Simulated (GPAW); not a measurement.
**GaN in GPAW: the effect of dispersion**

The system is GaN.

```xyz
2
Lattice="0.0000 2.2535 2.2535 2.2535 0.0000 2.2535 2.2535 2.2535 0.0000" Properties=species:S:1:pos:R:3 pbc="T T T"
Ga    0.0000    0.0000    0.0000
N     1.1268    1.1268    1.1268
```

The cell is a database's computed one.

Alike in all runs:

```yaml
Program: GPAW 26.7.0
Task: relaxation of cell and atoms
Functional: PBEsol
Potentials_or_basis: PAW data sets generated in the run's folder for this functional
Cutoff: 800 eV
Basis: pw
k_mesh: 10 × 10 × 10
Occupations: fermi-dirac, width 0.05 eV
Spin: no spin polarisation
```

Each run relaxes the cell or the atoms first.

Q: One run gave: gap on the mesh 1.59 eV; relaxed volume 11.79 Å³/atom. Which dispersion did it use?
A. D4
B. D3(BJ)-ATM
C. none
D. D3(BJ)
E. D3

A: C.

```tsv
dispersion	gap on the mesh (eV)	relaxed volume (Å³/atom)
none	1.59	11.79
D3	1.67	11.66
D3(BJ)	1.68	11.63
D3(BJ)-ATM	1.67	11.66
D4	1.69	11.63
```

Caveats: the data sets keep Ga 3d, Li 1s and Be 1s frozen, and some such compounds lay over 1.5 % in volume off other programs; the real-space grid changes only in steps as the cell moves.

A gap of «none» marks a metal or a gap under the smearing width.

Runs at the PBE level aren't shown here.

Timing: 5 timed runs behind this (inputs of 2 atoms) needed 40 to 81 s of wall time each (median 40 s), on one thread of Arm Neoverse V1. For example: PBEsol+D3(BJ) cell relaxation, 40 s; PBEsol+D3 cell relaxation, 40 s; PBEsol cell relaxation, 40 s; PBEsol+D4 cell relaxation, 81 s. Each time covers all that its run computed. The hosts were shared with other jobs.
